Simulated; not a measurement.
# YSi2Pd2: where the electrons are

Aim: see in YSi2Pd2 how the density differs from that of free atoms, which states sit where, how compression changes the bonding charge, how the functional moves the density and where a hole goes. The geometry is as listed and is not relaxed.

The COD entry's cell or inner coordinates are ideal or old and differ from later refinements, so a difference from it is no clean test against experiment.

Computed with an electronic-structure code (DFT PBE, scalar-relativistic, plane waves, PAW, unless a step's input says otherwise).

### Step 1. Starting point

Symmetry: I4/mmm, No. 139, tetragonal system. Conventional cell: a = 4.125 Å, b = 4.125 Å, c = 9.842 Å, α = 90.00°, β = 90.00°, γ = 90.00°. Y (site symmetry 4/mmm) has 8 Si at 3.17 Å and 8 Pd at 3.21 Å as nearest neighbours. Si (site symmetry 4mm) is surrounded by 4 Pd at 2.40 Å and 1 Si at 2.46 Å and 4 Y at 3.17 Å. Around Pd (site symmetry -4m2) lie 4 Si at 2.40 Å.

Structure file:

```cif
data_structure
_symmetry_space_group_name_H-M 'I4/mmm'
_symmetry_Int_Tables_number 139
_cell_length_a 4.1250
_cell_length_b 4.1250
_cell_length_c 9.8420
_cell_angle_alpha 90.000
_cell_angle_beta 90.000
_cell_angle_gamma 90.000
_cell_volume 167.47
loop_
_atom_site_label
_atom_site_type_symbol
_atom_site_symmetry_multiplicity
_atom_site_Wyckoff_symbol
_atom_site_fract_x
_atom_site_fract_y
_atom_site_fract_z
_atom_site_occupancy
Y1 Y 2 a 0.00000 0.00000 0.00000 1
Si1 Si 4 e 0.00000 0.00000 0.37500 1
Pd1 Pd 4 d 0.00000 0.50000 0.25000 1
```

The structure comes from the Crystallography Open Database.

### Step 2. Ground state at the listed geometry

The input, input.yaml:

```yaml
crystal:
  lattice:
    - [4.125, 0.0, 0.0]
    - [0.0, 4.125, 0.0]
    - [-2.0625, -2.0625, 4.921]
  atoms:
    - { symbol: "Y", position: [0.0, 0.0, 0.0] }
    - { symbol: Si, position: [0.375, 0.375, 0.75] }
    - { symbol: Si, position: [0.625, 0.625, 0.25] }
    - { symbol: Pd, position: [0.25, 0.75, 0.5] }
    - { symbol: Pd, position: [0.75, 0.25, 0.5] }
basis:
  ecutwfc: 420
  fft_grid_basis: typed
kpoints:
  mp_grid: { grid: [10, 10, 10] }
hamiltonian:
  xc: pbe
  pseudopotentials: { kind: paw }
scf:
  occupations: { method: gaussian, width: 0.05 }
output:
  forces: true
  stress: true
  eigenvalues: true
  bader: true
  write_density: true
  volumetric_format: npy
  elf: true
```

Command:

```
> dft run input.yaml --threads 2 --pin off --max-ram 4096MiB --backend cpu --events-out ev --progress --plain --runs-dir out
```

Log, cut to the lines that bear on the results:

```text
Warning: RAYON_NUM_THREADS=2 ignored (pool sized by the plan → 2); use --threads N
[...]
Pseudopotentials: kind: paw
Pseudopotential: Y, paw, valence charge 11, recommended cutoff 420 eV (normal), Y.paw
Pseudopotential: Si, paw, valence charge 4, recommended cutoff 420 eV (normal), Si.paw
Pseudopotential: Pd, paw, valence charge 18, recommended cutoff 420 eV (normal), Pd.paw
Functional definition: PBE
[...]
Crystal: 5 atoms, lattice volume = 83.734 Å³
Basis set: ecut = 420 eV, 1661 PW (Γ), exchange–correlation on 60×60×80 points (8 copies of the dense FFT grid, shifted against one another)
Bands: 33, of which v1, the nominal top of the filled ones, is band 28 counted from 1 (27 counted from 0)
Symmetry: 16 space group operations
Space group: I4/mmm (ITA 139), of the structure as read, at distance tolerance 4.4e-5 Å
k-points: 102 of 1000
[...]
SCF iter   1: F=—  HF=-19070.585830 eV  |F-HF|=—  |Δ(HF+E_count)|=         —  Δρ=2.64e-3  dr2=4.45e-3  ethr=1.77e-3  ⟨swp⟩=5.8  Hψ=13741  notcnv=0
[...]
SCF iter   6: F=-19070.586131 eV  HF=-19070.586132 eV  |F-HF|=1.14e-8  |Δ(HF+E_count)|=   1.39e-7  Δρ=6.84e-6  dr2=4.05e-8  ethr=1.82e-10  ⟨swp⟩=6.7  Hψ=13637  notcnv=0
[...]
SCF converged after 6 iterations
Free energy (F): -19070.586131 eV
[...]
E sigma→0 (E₀):  -19070.584134 eV
Entropy (-TS):   -0.003994 eV (-0.799 meV/atom)
Fermi energy:    14.669173 eV
[...]
--- Forces (eV/Å), atoms counted from 1 ---
  atom   1  Y      0.00000000     0.00000000     0.00000000
  atom   2  Si    -0.00000000     0.00000000     1.41765002
  atom   3  Si    -0.00000000     0.00000000    -1.41765002
  atom   4  Pd     0.00000000     0.00000000    -0.00000000
  atom   5  Pd     0.00000000     0.00000000    -0.00000000
[...]
--- Stress (GPa, compression-positive) ---
        7.234774       0.000000       0.000000
        0.000000       7.234774       0.000000
        0.000000       0.000000       3.195862
  P = ⅓ Tr σ = 5.8885 GPa (58.885 kbar)
--- Band table (eV; the first three rows and the last of 102) ---
[...]
--- Bader charges: 5 sites ---
  site symbol  charge [e]  shift [e]
     0      Y      1.6775     0.0000
     1     Si      0.0814     0.0032
     2     Si      0.0814     0.0032
     3     Pd     -0.9202     0.0032
     4     Pd     -0.9201     0.0032
  estimated error of the sums over rays = 8.7e-4 e
```

Wall time 46 s (2 threads of Arm Neoverse N1, shared host); peak memory 0.5 GiB.

### Step 3. The fields of the base run

Axes a, b and c in the maps are those of this run's conventional cell (a, b, c = 4.125, 4.125, 9.842 Å).

Density in a lattice plane of the grid's cell (edges 4.12 and 9.84 Å, at 0.000 of the third edge), which holds Y and Si and Pd.

Ten even steps from ' ' (0.07 e/Å³) to '@' (13.63 e/Å³):
```
::..              ..
                    
                    
        --**--      
      ..##@@##..    
        --**--      
                    
                    
                    
                    
                    
                    
                    
        --**--      
      ..##@@##..    
        --**--      
                    
                    
::..              ..
::::              ::
```
Columns run along the first of these edges and rows up along the second, over one cell in 10 and 20 even steps from the bottom left corner. Atoms in the plane (fractional): Y at (0.00, 0.00), Si at (0.00, 0.38), Si at (0.00, 0.62), Pd at (0.50, 0.75), Pd at (0.50, 0.25).

ELF in the same plane.

Values, 12 rows by 6 columns:
```
0.75 0.35 0.18 0.30 0.18 0.35
0.08 0.20 0.27 0.44 0.27 0.20
0.40 0.32 0.49 0.24 0.49 0.32
0.20 0.65 0.29 0.44 0.29 0.65
0.30 0.60 0.50 0.30 0.50 0.60
0.81 0.66 0.32 0.15 0.32 0.66
0.30 0.60 0.50 0.30 0.50 0.60
0.20 0.65 0.29 0.44 0.29 0.65
0.40 0.32 0.49 0.24 0.49 0.32
0.08 0.20 0.27 0.44 0.27 0.20
0.75 0.35 0.18 0.30 0.18 0.35
0.30 0.84 0.06 0.15 0.06 0.84
```
Columns run along the first of these edges and rows up along the second, over one cell in 6 and 12 even steps from the bottom left corner. Atoms in the plane (fractional): Y at (0.00, 0.00), Si at (0.00, 0.38), Si at (0.00, 0.62), Pd at (0.50, 0.75), Pd at (0.50, 0.25).

Both are smooth fields of the valence electrons: close to the nuclei they are not physical.

Outside the cores ELF peaks at 0.81 on the Si–Si line, 1.2 Å from Si; 0.70 beside Si, off the lines to its neighbours, 0.9 Å from Si; 0.69 on the Si–Pd line, 0.9 Å from Si.

The reference for the deformation density is the superposition of neutral spherical atoms (taken from a run stopped after its first cycle, not shown).

Deformation density: the crystal less neutral atoms. These are valence pseudo-densities (PAW): inside the atomic spheres they are not the true ones.

Deformation density in a lattice plane of the grid's cell (edges 4.12 and 4.12 Å, at 0.500 of the third edge), which holds Pd.

Ten even steps from ' ' (-203.88 × 10⁻³ e/Å³) to '@' (111.33 × 10⁻³ e/Å³):
```
####**++----::----++**##########################
##**==::..      ..::==**########################
**==::..::::::::::..::==**######################
**--....==**##**==....--**########******########
++--    ==%%@@%%==    --++######**********######
**--....==**##**==....--**########******########
**==::..::::::::::..::==**######################
##**==::..      ..::==**########################
####**++----::----++**##########################
######******++******##########******++******####
############################**++----::----++**##
##########################**==::..      ..::==**
**######################**==::..::::::::::..::==
**########******########**--....==**##**==....--
++######**********######++--    ==%%@@%%==    --
**########******########**--....==**##**==....--
**######################**==::..::::::::::..::==
##########################**==::..      ..::==**
############################**++----::----++**##
######******++******##########******++******####
```
Columns run along the first of these edges and rows up along the second, over one cell in 24 and 20 even steps from the bottom left corner. Atoms in the plane (fractional): Pd at (0.25, 0.75), Pd at (0.75, 0.25).

**Describe the bonding charge.**

- Pd–Si (2.40 Å): Δρ is +0.08 e/Å³ at the midpoint, where it peaks: a build-up of bond charge, the mark of a shared pair.
- Si–Si (2.46 Å): Δρ is +0.09 e/Å³ at the midpoint, where it peaks: covalent bond charge.
- Si–Y (3.17 Å): Δρ is +0.007 e/Å³ at the midpoint, so little bond charge builds up halfway.
- Outside the cores the largest gain is 0.09 e/Å³, 1.2 Å from a Si nucleus, and the largest loss 0.09 e/Å³, at the edge of the Pd core regions.
- In all about 0.28 e an atom is rearranged against the free atoms.
- Bader charges: Y +1.68, Si +0.08 and Pd −0.92 e.

### Step 4. Energy-resolved densities and projections

The windows are set from the levels of the base run, in eV from its Fermi level.

Edit input.yaml of step 2 so:

```diff
@@ -21,9 +21,28 @@
   occupations: { method: gaussian, width: 0.05 }
+  n_extra_bands: 6
 output:
   forces: true
-  stress: true
+  stress: false
   eigenvalues: true
-  bader: true
-  write_density: true
+  bader: false
+  write_density: false
   volumetric_format: npy
-  elf: true
+  band_densities:
+    - { e_range: [-0.25, 0.25] }
+    - { e_range: [-1.2, 0.0] }
+    - { e_range: [0.0, 1.2] }
+    - { e_range: [-6.4, -4.25] }
+    - { e_range: [-4.25, -2.13] }
+    - { e_range: [-10.86, -7.46] }
+    - { e_range: [-22.61, -22.44] }
+  dos:
+    e_range: [-30, 8]
+    de: 0.02
+    method: { smearing: { sigma: 0.03, scheme: gaussian } }
+    projected: { site_lists: { Pd: [Pd], Si: [Si], "Y": ["Y"] } }
+checkpoint:
+  read: start.run
+  write: ck
+  compress: false
+  write_wavefunctions: false
+  write_every: 100000
```

Command:

```
> dft run input.yaml --threads 2 --pin off --max-ram 4096MiB --backend cpu --events-out ev --progress --plain --runs-dir out
```

Log, cut to the lines that bear on the results:

```text
Warning: RAYON_NUM_THREADS=2 ignored (pool sized by the plan → 2); use --threads N
scf.n_extra_bands = 6 over 28 filled bands (N_el = 55.0): the run solves 34 bands
[...]
Pseudopotentials: kind: paw
Pseudopotential: Y, paw, valence charge 11, recommended cutoff 420 eV (normal), Y.paw
Pseudopotential: Si, paw, valence charge 4, recommended cutoff 420 eV (normal), Si.paw
Pseudopotential: Pd, paw, valence charge 18, recommended cutoff 420 eV (normal), Pd.paw
Functional definition: PBE
[...]
Crystal: 5 atoms, lattice volume = 83.734 Å³
Basis set: ecut = 420 eV, 1661 PW (Γ), exchange–correlation on 60×60×80 points (8 copies of the dense FFT grid, shifted against one another)
Bands: 34, of which v1, the nominal top of the filled ones, is band 28 counted from 1 (27 counted from 0)
Symmetry: 16 space group operations
Space group: I4/mmm (ITA 139), of the structure as read, at distance tolerance 4.4e-5 Å
[...]
  atom   1  Y     -0.00000000     0.00000000     0.00000000
  atom   2  Si     0.00000000     0.00000000     1.41763367
  atom   3  Si     0.00000000     0.00000000    -1.41763367
  atom   4  Pd     0.00000000     0.00000000     0.00000000
  atom   5  Pd     0.00000000     0.00000000    -0.00000000
[...]
--- Band table (eV; the first three rows and the last of 102) ---
[...]
--- Band densities, each state counted as filled ---
  window                                       electrons  max residual (eV)  cut levels
  e_range: [-0.25, 0.25]                        1.076000             1.3e-4           0
  e_range: [-1.2, 0]                            3.418000             3.2e-6           0
  e_range: [0, 1.2]                             2.064000             1.9e-4           0
  e_range: [-6.4, -4.25]                       10.454000             2.3e-6           0
  e_range: [-4.25, -2.13]                      11.196000             2.3e-6           0
  e_range: [-10.86, -7.46]                      4.000000             2.3e-6           0
  e_range: [-22.61, -22.44]                     6.000000             2.3e-6           0
```

Run time: 14 s. Hardware: 2 threads of Arm Neoverse N1, shared host; peak memory 0.49 GiB.

| window (eV from the Fermi level) | what it holds | electrons a cell | main Löwdin character |
| --- | --- | --- | --- |
| −22.61 to −22.44 eV | a separate group of bands (semicore or deep states) | 6.00 | Y 4p (over 95 %) |
| −10.9 to −7.5 eV | a separate group of bands | 4.00 | Si 3s (55 %), Pd 4d (20 %) and Si 3p (10 %) |
| −6.4 to −4.2 eV | the lower third of the occupied valence band | 10.45 | Pd 4d (70 %) and Si 3p (20 %) |
| −4.2 to −2.1 eV | the middle third of the occupied valence band | 11.20 | Pd 4d (80 %) and Si 3p (15 %) |
| −1.2 to 0.0 eV | the filled states just under the Fermi level | 3.42 | Pd 4d (35 %), Si 3p (35 %) and Y 4d (25 %) |
| −0.25 to +0.25 eV | the states at the Fermi level | 1.08 | Y 4d (35 %), Si 3p (30 %) and Pd 4d (30 %) |
| 0.0 to +1.2 eV | the empty states just over the Fermi level | 2.06 | Y 4d (40 %), Si 3p (30 %) and Pd 4d (20 %) |

Density of the states at the Fermi level, scaled to one electron a cell, in a lattice plane of the grid's cell (edges 4.12 and 4.12 Å, at 0.500 of the third edge), which holds Pd.

Values in 10⁻³ per Å³, 12 rows by 12 columns:
```
  3.82  18.52  41.54  30.87  41.54  18.52   3.82   3.23   4.97   5.92   4.97   3.23
  8.05  41.54 126.43 101.60 126.43  41.54   8.05   4.97   5.74   6.32   5.74   4.97
  8.19  30.87 101.60 131.10 101.60  30.87   8.19   5.92   6.32   6.63   6.32   5.92
  8.05  41.54 126.43 101.60 126.43  41.54   8.05   4.97   5.74   6.32   5.74   4.97
  3.82  18.52  41.54  30.87  41.54  18.52   3.82   3.23   4.97   5.92   4.97   3.23
  2.05   3.82   8.05   8.19   8.05   3.82   2.05   3.82   8.05   8.19   8.05   3.82
  3.82   3.23   4.97   5.92   4.97   3.23   3.82  18.52  41.54  30.87  41.54  18.52
  8.05   4.97   5.74   6.32   5.74   4.97   8.05  41.54 126.43 101.60 126.43  41.54
  8.19   5.92   6.32   6.63   6.32   5.92   8.19  30.87 101.60 131.10 101.60  30.87
  8.05   4.97   5.74   6.32   5.74   4.97   8.05  41.54 126.43 101.60 126.43  41.54
  3.82   3.23   4.97   5.92   4.97   3.23   3.82  18.52  41.54  30.87  41.54  18.52
  2.05   3.82   8.05   8.19   8.05   3.82   2.05   3.82   8.05   8.19   8.05   3.82
```
Columns run along the first of these edges and rows up along the second, over one cell in 12 and 12 even steps from the bottom left corner. Atoms in the plane (fractional): Pd at (0.25, 0.75), Pd at (0.75, 0.25).

Projected on a minimal set of atomic orbitals (Löwdin), they are Y 4d (35 %), Si 3p (30 %) and Pd 4d (30 %). In space (atomic cells sized by Bader volumes) the density divides as Pd about 50 %, Si about 30 % and Y about 20 %. 

(Continued in part 2 of 2.)
